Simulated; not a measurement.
Relax this structure to zero stress and force, keeping its symmetry:

```yaml
crystal:
  lattice:
    - [0.00000, 3.69900, 3.69900]
    - [3.69900, 0.00000, 3.69900]
    - [3.69900, 3.69900, 0.00000]
  atoms:
    - { symbol: Hf, position: [0.50000, 0.50000, 0.50000] }
    - { symbol: Hf, position: [0.75000, 0.75000, 0.75000] }
    - { symbol: V, position: [0.12500, 0.12500, 0.12500] }
    - { symbol: V, position: [0.62500, 0.12500, 0.12500] }
    - { symbol: V, position: [0.12500, 0.12500, 0.62500] }
    - { symbol: V, position: [0.12500, 0.62500, 0.12500] }
```

Theory: DFT PBE, scalar-relativistic, plane waves, PAW.

Settings: cutoff 420 eV, Γ-centred mesh 8×8×8 on the computed 6-atom cell, Gaussian smearing of 0.10 eV; collinear spin from starting moments 0 0 0.3 0.3 0.3 0.3 μB.

Q: What does it relax to?

A: The volume goes down by 0.54 Å³/atom to 16.33 Å³/atom, and the energy falls by 7.3 meV/atom. The cell ends with a moment of 0.00 μB (only this magnetic start was tried). Final structure:
```
Hf V
1.0
     0.00000    3.65916    3.65916
     3.65916    0.00000    3.65916
     3.65916    3.65916    0.00000
Hf V
2 4
Direct
  0.50000 0.50000 0.50000
  0.75000 0.75000 0.75000
  0.12500 0.12500 0.12500
  0.62500 0.12500 0.12500
  0.12500 0.12500 0.62500
  0.12500 0.62500 0.12500
```

Course of the relaxation (steps run on the plane waves of an earlier cell, and the basis is chosen afresh near the end, so energy and pressure can step there; trial steps that raised the energy were taken back; energies are free energies):

| step | E − E_final (meV/atom) | P (GPa) | V (Å³/atom) |
| --- | --- | --- | --- |
| 1 | 7.3 | -4.17 | 16.87 |
| 2 | 2.1 | 2.68 | 16.04 |
| 3 | -0.2 | -0.20 | 16.35 |
| 4 | -0.2 | 0.00 | 16.33 |
| 5 | 0.0 | 0.00 | 16.33 |

Spin-orbit coupling is left out, which matters for the bands of heavy elements.

Cost: 1 run of about 1.8 core-minutes, on Intel Xeon Platinum 8559C (Emerald Rapids) (shared hosts).